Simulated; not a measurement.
# Mg2Ge (Fm-3m): reference runs

Aim: a first look at Mg2Ge with PBE, on the cell as given and on a disturbed one.

Program: an electronic-structure code. These are calculated values, not measurements. Logs are shortened: lines on timing, memory, paths and dates and some standing lists are left out, and cuts for length are marked.

## Step 1: The structure

Symmetry: Fm-3m, No. 225, cubic system. The conventional cell has a = 6.378 Å, b = 6.378 Å, c = 6.378 Å, α = 90.00°, β = 90.00°, γ = 90.00°. Around Ge (site symmetry m-3m) lie 8 Mg at 2.76 Å. Around Mg (site symmetry -43m) lie 4 Ge at 2.76 Å.

## Step 2: Single point, PBE

input.yaml

```yaml
crystal:
  lattice:
    - [0.0, 3.189, 3.189]
    - [3.189, 0.0, 3.189]
    - [3.189, 3.189, 0.0]
  atoms:
    - { symbol: Ge, position: [0.0, 0.0, 0.0] }
    - { symbol: Mg, position: [0.75, 0.75, 0.75] }
    - { symbol: Mg, position: [0.25, 0.25, 0.25] }
kpoints:
  mp_grid: { grid: [7, 7, 7] }
scf:
  occupations: { method: fermi_dirac, width: 0.05 }
hamiltonian:
  xc: pbe
  pseudopotentials: { kind: all_electron, lapw: { basis_error: 0.001 } }
output:
  forces: true
  stress: true
  eigenvalues: true
  populations: true
```

Potentials or basis: all-electron LAPW, scalar-relativistic.

Started as:

```bash
$ dft run input.yaml --threads 2 --pin off --max-ram 6144MiB --backend cpu --events-out ev --progress --plain --runs-dir out
```

Standard output:

```text
Warning: RAYON_NUM_THREADS=2 ignored (pool sized by the plan → 2); use --threads N
Ge: projections on atomic orbitals take those of the free atom 1s2 2s2 2p6 3s2 3p6 3d10 4s2 4p2, of charge +0.00 (hamiltonian.pseudopotentials.projection_atoms)
Mg: projections on atomic orbitals take those of the free atom 1s2 2s2 2p6 3s2, of charge +0.00 (hamiltonian.pseudopotentials.projection_atoms)
LAPW: plane waves up to 7.156 Å⁻¹, error target 1.0e-3 eV per atom; small_component_spin mean_spin; Mg in spheres of 1.288 Å, 10 of its electrons in bands, Dirac shells []; Ge in spheres of 1.474 Å, 22 of its electrons in bands, Dirac shells [] (how accurate: hamiltonian.pseudopotentials.lapw.basis_error, Limitations)
Engine: dft, aarch64-unknown-linux-gnu
Pseudopotentials: kind: all_electron
Pseudopotential: Ge, LAPW, valence charge 22, lapw/all_electron/scalar/gaussian/Ge, Koelling and Harmon's equation, gaussian nucleus
Pseudopotential: Mg, LAPW, valence charge 10, lapw/all_electron/scalar/gaussian/Mg, Koelling and Harmon's equation, gaussian nucleus
Functional definition: PBE
  parameter kappa = 0.804
  parameter beta = 0.06672455060314922
  exchange = pbe_x(kappa = kappa, mu = beta*pi^2/3)
  correlation = pbe_c(beta = beta)
Crystal: 3 atoms, lattice volume = 64.862 Å³
Basis set: ecut = 195.1196586872617 eV, 411 PW (Γ), exchange–correlation at level 2
Bands: 26, of which v1, the nominal top of the filled ones, is band 21 counted from 1 (20 counted from 0)
Symmetry: 48 space group operations
Space group: Fm-3m (ITA 225), of the structure as read, at distance tolerance 4.0e-5 Å
k-points: 20 of 343
Non-local potential: Ge, projectors of the file, none
Non-local potential: Mg, projectors of the file, none
Initial density: superposition of atomic densities (chi_scale 0.1, normalization cell, long waves kept (reshape's long-wave potential 0.00 eV rms))
Initial wavefunctions: plane waves of lowest kinetic energy (no species holds an atomic orbital)
Functional: x = pbe(κ = 0.804, μ = 0.2195149727645171), c = pbe(β = 0.06672455060314922)
iter 1 solved again at ethr=3.66e-3 eV; its pass at ethr=1.00e-1 eV (dr2=1.54e0 eV) is discarded
SCF iter   1: F=—  HF=-68020.368462 eV  |F-HF|=—  |Δ(HF+E_count)|=         —  Δρ=3.12e-2  dr2=1.54e0  ethr=3.66e-3  ⟨swp⟩=2.0  Hψ=3507  notcnv=0
preconditioner: auto → none  [insulator: Δε(μ)=0.926 eV  Ē_g=8.341 eV  σ=0.050 eV  W_gap=1.00  n_scr=14 (ndim 8)  ℏωp=13.0 eV  f_vac=0.010  D(μ)=0.00/eV (n_scr^D=0)  ε∞_Penn≈3.4]
iter 2 solved again at ethr=8.37e-5 eV; its pass at ethr=3.66e-3 eV (dr2=3.52e-2 eV) is discarded
SCF iter   2: F=—  HF=-68019.904502 eV  |F-HF|=—  |Δ(HF+E_count)|=   4.64e-1  Δρ=6.65e-3  dr2=3.51e-2  ethr=8.37e-5  ⟨swp⟩=2.1  Hψ=2672  notcnv=0
SCF iter   3: F=—  HF=-68019.894909 eV  |F-HF|=—  |Δ(HF+E_count)|=         —  Δρ=3.26e-3  dr2=1.15e-2  ethr=8.36e-5  ⟨swp⟩=2.0  Hψ=1485  notcnv=0
the basis was enlarged: its passes take 92.8 KiB over the memory plan, 2 of 2 planned eigensolver slots
SCF iter   4: F=—  HF=-68019.893515 eV  |F-HF|=—  |Δ(HF+E_count)|=   1.39e-3  Δρ=8.83e-4  dr2=4.20e-4  ethr=2.73e-5  ⟨swp⟩=2.0  Hψ=1482  notcnv=0
SCF iter   5: F=—  HF=-68019.893139 eV  |F-HF|=—  |Δ(HF+E_count)|=   3.76e-4  Δρ=1.17e-4  dr2=8.64e-6  ethr=1.00e-6  ⟨swp⟩=2.2  Hψ=1486  notcnv=0
SCF iter   6: F=—  HF=-68019.893146 eV  |F-HF|=—  |Δ(HF+E_count)|=   7.52e-6  Δρ=1.57e-5  dr2=1.63e-7  ethr=2.06e-8  ⟨swp⟩=3.0  Hψ=1548  notcnv=0
SCF iter   7: F=-68019.893146 eV  HF=-68019.893146 eV  |F-HF|=6.07e-9  |Δ(HF+E_count)|=   8.41e-9  Δρ=2.47e-6  dr2=3.56e-9  ethr=3.87e-10  ⟨swp⟩=3.0  Hψ=1564  notcnv=0
SCF 1 converged in 7 iterations: F = -68019.893146 eV  dr2 = 3.56e-9
SCF converged after 7 iterations
Free energy (F): -68019.893146 eV
Harris-Foulkes:  -68019.893146 eV  (|F-HF|=6.07e-9)
Internal energy: -68019.892428 eV  (E = F + TS)
E sigma→0 (E₀):  -68019.892787 eV
Entropy (-TS):   -0.000718 eV (-0.239 meV/atom)
Fermi energy:    7.363494 eV
--- Per-component energies (eV) ---
  E_band       = -1767.667236
  E_kinetic    = 69233.106106
  E_xc         = -3066.800982
  E_electrostatic = -134186.197553  (all electrons and nuclei)
  E_smearing   = -0.000718  (= −TS)
  E_closure    = 0.000000  (closes the sum)
  E_atoms      = -68011.578777  (free atoms, spherical and without spin; not in F)
  Σ components = -68019.893146   (vs F -68019.893146, Δ=0.00e0)
  Basis errors (estimates in eV, not in F): energy 3.9e-4 per atom: plane waves 3.5e-4 (2.0e-4 summed), levels above the bands 4.9e-46, relativity 9.4e-9, radial functions 4.4e-5, core shells 1.8e-14; eigenvalues (radial functions only) 3.1e-6; not estimated: angular momenta, meshes, grids; target (lapw.basis_error) 1.0e-3; muffin-tin radii Mg 1.288 Å, Ge 1.474 Å
--- Forces (eV/Å), atoms counted from 1 ---
  atom   1  Ge    -0.00000000     0.00000000    -0.00000000
  atom   2  Mg     0.00000000    -0.00000000     0.00000000
  atom   3  Mg     0.00000000    -0.00000000     0.00000000
  max |Σ_I F_I| component: 6.94e-18 eV/Å
--- Stress (GPa, compression-positive) ---
        1.018077       0.000000       0.000000
        0.000000       1.018077       0.000000
        0.000000       0.000000       1.018077
  P = ⅓ Tr σ = 1.0181 GPa (10.181 kbar)
--- Band table (eV; the first three rows and the last of 20) ---
  k-point 0: bands = ["-155.5225", "-102.6484", "-102.6484", "-102.6484", "-68.8497", "-68.8468", "-35.6114", "-35.6114", "-35.6114", "-35.5975", "-35.5975", "-35.5975", "-16.4227", "-16.4227", "-16.4227", "-16.4055", "-16.4055", "-2.5162", "7.2395", "7.2395", "7.2395", "8.2969", "10.0655", "10.0655", "10.0655", "13.3436"]
  k-point 1: bands = ["-155.5225", "-102.6484", "-102.6484", "-102.6484", "-68.8496", "-68.8470", "-35.6107", "-35.6107", "-35.6107", "-35.5983", "-35.5982", "-35.5982", "-16.4227", "-16.4225", "-16.4225", "-16.4054", "-16.4054", "-2.3468", "5.6501", "7.0428", "7.0428", "8.8996", "10.4025", "10.4025", "10.7282", "12.4534"]
  k-point 2: bands = ["-155.5225", "-102.6484", "-102.6484", "-102.6484", "-68.8492", "-68.8474", "-35.6090", "-35.6088", "-35.6088", "-35.6004", "-35.6002", "-35.6002", "-16.4227", "-16.4221", "-16.4221", "-16.4053", "-16.4053", "-1.8868", "3.8147", "6.7218", "6.7218", "8.5575", "10.4152", "10.4152", "12.3171", "12.7878"]
  k-point 19: bands = ["-155.5225", "-102.6484", "-102.6484", "-102.6484", "-68.8483", "-68.8482", "-35.6141", "-35.6129", "-35.6066", "-35.6026", "-35.5964", "-35.5953", "-16.4227", "-16.4219", "-16.4207", "-16.4057", "-16.4048", "-0.8281", "3.4091", "3.5717", "4.9724", "9.1892", "10.9178", "11.5487", "11.7746", "14.7309"]
--- Löwdin populations: 3 sites ---
  site symbol       q [e]
     0     Ge     34.3170
     1     Mg     10.6795
     2     Mg     10.6795
  spilling = 0.005787 (of n_electrons = 56.000000)
```

It took 3.8 s on 2 threads of Arm Neoverse V2, shared host; peak memory 0.26 GiB.

What came out:

```
Free energy            : -68019.8931 eV
Pressure               : 1.0 GPa
Band gap on the k mesh : 0.28 eV, indirect (least direct gap 1.06 eV)
Loewdin charges        : Ge -2.32; Mg +1.32 e
```

Levels at points of the mesh, in eV from the valence-band top:
| k point | band 18 | band 19 | band 20 | band 21 | band 22 | band 23 | band 24 | band 25 |
| --- | --- | --- | --- | --- | --- | --- | --- | --- |
| (0.00, 0.00, 0.00) | -9.76 | 0.00 | 0.00 | 0.00 | 1.06 | 2.83 | 2.83 | 2.83 |

Caveat: the atomic charges don't sum to the cell's charge; an odd mesh through Γ misses points on the zone boundary, where band edges often lie.

## Step 3: Single point, PBE (atoms moved at random, drawn with an rms of 0.05 Å)

Changes to input.yaml since step 2:

```diff
@@ -6,5 +6,5 @@
   atoms:
-    - { symbol: Ge, position: [0.0, 0.0, 0.0] }
-    - { symbol: Mg, position: [0.75, 0.75, 0.75] }
-    - { symbol: Mg, position: [0.25, 0.25, 0.25] }
+    - { symbol: Ge, position: [-0.007797, -0.000986, 0.008499] }
+    - { symbol: Mg, position: [0.747355, 0.755776, 0.743875] }
+    - { symbol: Mg, position: [0.24822, 0.250636, 0.250466] }
 kpoints:
```

Potentials or basis: all-electron LAPW, scalar-relativistic.

Started as:

```bash
$ dft run input.yaml --threads 2 --pin off --max-ram 6144MiB --backend cpu --events-out ev --progress --plain --runs-dir out
```

Standard output:

```text
Warning: RAYON_NUM_THREADS=2 ignored (pool sized by the plan → 2); use --threads N
Ge: projections on atomic orbitals take those of the free atom 1s2 2s2 2p6 3s2 3p6 3d10 4s2 4p2, of charge +0.00 (hamiltonian.pseudopotentials.projection_atoms)
Mg: projections on atomic orbitals take those of the free atom 1s2 2s2 2p6 3s2, of charge +0.00 (hamiltonian.pseudopotentials.projection_atoms)
LAPW: plane waves up to 7.348 Å⁻¹, error target 1.0e-3 eV per atom; small_component_spin mean_spin; Mg in spheres of 1.263 Å, 10 of its electrons in bands, Dirac shells []; Ge in spheres of 1.445 Å, 22 of its electrons in bands, Dirac shells [] (how accurate: hamiltonian.pseudopotentials.lapw.basis_error, Limitations)
[... 9 set-up lines as earlier in the session ...]
Crystal: 3 atoms, lattice volume = 64.862 Å³
Basis set: ecut = 205.7343251833142 eV, 411 PW (Γ), exchange–correlation at level 2
Bands: 26, of which v1, the nominal top of the filled ones, is band 21 counted from 1 (20 counted from 0)
Symmetry: 1 space group operations
Space group: P1 (ITA 1), of the structure as read, at distance tolerance 4.0e-5 Å
k-points: 172 of 343 (time reversal used)
[... 5 set-up lines as earlier in the session ...]
iter 1 solved again at ethr=3.73e-3 eV; its pass at ethr=1.00e-1 eV (dr2=1.57e0 eV) is discarded
SCF iter   1: F=—  HF=-68020.363526 eV  |F-HF|=—  |Δ(HF+E_count)|=         —  Δρ=3.13e-2  dr2=1.57e0  ethr=3.73e-3  ⟨swp⟩=2.0  Hψ=29821  notcnv=0
preconditioner: auto → none  [insulator: Δε(μ)=0.899 eV  Ē_g=8.340 eV  σ=0.050 eV  W_gap=1.00  n_scr=14 (ndim 8)  ℏωp=13.0 eV  f_vac=0.010  D(μ)=0.00/eV (n_scr^D=0)  ε∞_Penn≈3.4]
iter 2 solved again at ethr=8.49e-5 eV; its pass at ethr=3.73e-3 eV (dr2=3.57e-2 eV) is discarded
SCF iter   2: F=—  HF=-68019.898618 eV  |F-HF|=—  |Δ(HF+E_count)|=   4.65e-1  Δρ=6.88e-3  dr2=3.56e-2  ethr=8.49e-5  ⟨swp⟩=2.1  Hψ=23099  notcnv=0  defer=1
SCF iter   3: F=—  HF=-68019.888957 eV  |F-HF|=—  |Δ(HF+E_count)|=         —  Δρ=3.33e-3  dr2=1.15e-2  ethr=8.48e-5  ⟨swp⟩=2.0  Hψ=12750  notcnv=0
the basis was enlarged: its passes take 129.3 KiB over the memory plan, 2 of 2 planned eigensolver slots
SCF iter   4: F=—  HF=-68019.887660 eV  |F-HF|=—  |Δ(HF+E_count)|=   1.30e-3  Δρ=9.24e-4  dr2=4.38e-4  ethr=2.74e-5  ⟨swp⟩=2.0  Hψ=12737  notcnv=0
SCF iter   5: F=—  HF=-68019.887259 eV  |F-HF|=—  |Δ(HF+E_count)|=   4.01e-4  Δρ=1.21e-4  dr2=9.06e-6  ethr=1.04e-6  ⟨swp⟩=2.2  Hψ=12770  notcnv=0
SCF iter   6: F=—  HF=-68019.887267 eV  |F-HF|=—  |Δ(HF+E_count)|=   7.55e-6  Δρ=1.65e-5  dr2=1.86e-7  ethr=2.16e-8  ⟨swp⟩=3.0  Hψ=13290  notcnv=0
SCF iter   7: F=-68019.887267 eV  HF=-68019.887267 eV  |F-HF|=6.11e-9  |Δ(HF+E_count)|=   3.39e-9  Δρ=2.55e-6  dr2=3.91e-9  ethr=4.43e-10  ⟨swp⟩=3.0  Hψ=13398  notcnv=0
SCF 1 converged in 7 iterations: F = -68019.887267 eV  dr2 = 3.91e-9
SCF converged after 7 iterations
Free energy (F): -68019.887267 eV
Harris-Foulkes:  -68019.887267 eV  (|F-HF|=6.11e-9)
Internal energy: -68019.886534 eV  (E = F + TS)
E sigma→0 (E₀):  -68019.886900 eV
Entropy (-TS):   -0.000732 eV (-0.244 meV/atom)
Fermi energy:    7.363587 eV
--- Per-component energies (eV) ---
  E_band       = -1767.677975
  E_kinetic    = 69233.148139
  E_xc         = -3066.806623
  E_electrostatic = -134186.228051  (all electrons and nuclei)
  E_smearing   = -0.000732  (= −TS)
  E_closure    = 0.000000  (closes the sum)
  E_atoms      = -68011.578777  (free atoms, spherical and without spin; not in F)
  Σ components = -68019.887267   (vs F -68019.887267, Δ=0.00e0)
  Basis errors (estimates in eV, not in F): energy 3.7e-4 per atom: plane waves 3.5e-4 (2.0e-4 summed), levels above the bands 4.8e-46, relativity 9.5e-9, radial functions 2.5e-5, core shells 7.1e-12; eigenvalues (radial functions only) 2.5e-6; not estimated: angular momenta, meshes, grids; target (lapw.basis_error) 1.0e-3; muffin-tin radii Mg 1.263 Å, Ge 1.445 Å
--- Forces (eV/Å), atoms counted from 1 ---
  atom   1  Ge    -0.12174498    -0.09528227     0.16064434
  atom   2  Mg     0.07957164     0.12234097    -0.12337793
  atom   3  Mg     0.04216886    -0.02706222    -0.03726043
  max |Σ_I F_I| component: 5.98e-6 eV/Å
--- Stress (GPa, compression-positive) ---
        1.054657       0.076191      -0.131414
        0.076191       1.066910      -0.045556
       -0.131414      -0.045556       1.051125
  P = ⅓ Tr σ = 1.0576 GPa (10.576 kbar)
--- Band table (eV; the first three rows and the last of 172) ---
  k-point 0: bands = ["-155.5230", "-102.6491", "-102.6487", "-102.6486", "-68.8497", "-68.8467", "-35.6119", "-35.6116", "-35.6109", "-35.5978", "-35.5972", "-35.5967", "-16.4242", "-16.4230", "-16.4224", "-16.4060", "-16.4059", "-2.5170", "7.2068", "7.2418", "7.2631", "8.2970", "10.0658", "10.0672", "10.0705", "13.3447"]
  k-point 1: bands = ["-155.5230", "-102.6491", "-102.6487", "-102.6486", "-68.8496", "-68.8468", "-35.6113", "-35.6109", "-35.6103", "-35.5985", "-35.5979", "-35.5975", "-16.4242", "-16.4228", "-16.4222", "-16.4059", "-16.4059", "-2.3471", "5.6289", "7.0412", "7.0631", "8.9040", "10.4123", "10.4189", "10.7179", "12.4336"]
  k-point 2: bands = ["-155.5230", "-102.6491", "-102.6487", "-102.6486", "-68.8492", "-68.8472", "-35.6095", "-35.6091", "-35.6086", "-35.6003", "-35.5998", "-35.5995", "-16.4242", "-16.4224", "-16.4218", "-16.4058", "-16.4058", "-1.8853", "3.7945", "6.7161", "6.7391", "8.5643", "10.4266", "10.4511", "12.3088", "12.7549"]
  k-point 171: bands = ["-155.5230", "-102.6491", "-102.6487", "-102.6486", "-68.8487", "-68.8477", "-35.6108", "-35.6075", "-35.6062", "-35.6027", "-35.6019", "-35.5982", "-16.4236", "-16.4224", "-16.4215", "-16.4058", "-16.4056", "-1.1838", "2.5779", "5.2996", "6.2666", "8.8918", "10.0612", "10.6288", "13.0073", "14.0906"]
--- Löwdin populations: 3 sites ---
  site symbol       q [e]
     0     Ge     34.3170
     1     Mg     10.6794
     2     Mg     10.6796
  spilling = 0.005786 (of n_electrons = 56.000000)
```

populations.tsv:

```text
# site	symbol	l	j	q
# orbitals = lowdin
# n_electrons = 56.000000
# spilling = 0.005786
# projection_atom_Ge: 1s2 2s2 2p6 3s2 3p6 3d10 4s2 4p2
# projection_atom_Mg: 1s2 2s2 2p6 3s2
0	Ge	0_1S	-	1.999997
0	Ge	0_2S	-	1.999869
0	Ge	0_3S	-	1.996964
0	Ge	0_4S	-	1.720771
0	Ge	1_2P	-	5.999997
0	Ge	1_3P	-	5.999023
0	Ge	1_4P	-	4.602535
0	Ge	2_3D	-	9.997886
1	Mg	0_1S	-	1.999895
1	Mg	0_2S	-	1.989193
1	Mg	0_3S	-	0.691094
1	Mg	1_2P	-	5.999172
2	Mg	0_1S	-	1.999895
2	Mg	0_2S	-	1.989206
2	Mg	0_3S	-	0.691285
2	Mg	1_2P	-	5.999175
```

Wall time 40 s (2 threads of Arm Neoverse V2, shared host); peak memory 0.58 GiB.

What came out:

```
Free energy            : -68019.8873 eV
Pressure               : 1.1 GPa
Largest force          : 0.223 eV/Å
Band gap on the k mesh : 0.25 eV, indirect (least direct gap 1.03 eV)
Loewdin charges        : Ge -2.32; Mg +1.32 e
```

Forces in eV/Å, atoms in the order of the input:
```
Ge  -0.122 -0.095  0.161
Mg   0.080  0.122 -0.123
Mg   0.042 -0.027 -0.037
```

Stress tensor (GPa, compression positive):
```
 1.05  0.08 -0.13
 0.08  1.07 -0.05
-0.13 -0.05  1.05
```

Caveat: the atomic charges don't sum to the cell's charge; an odd mesh through Γ misses points on the zone boundary, where band edges often lie.
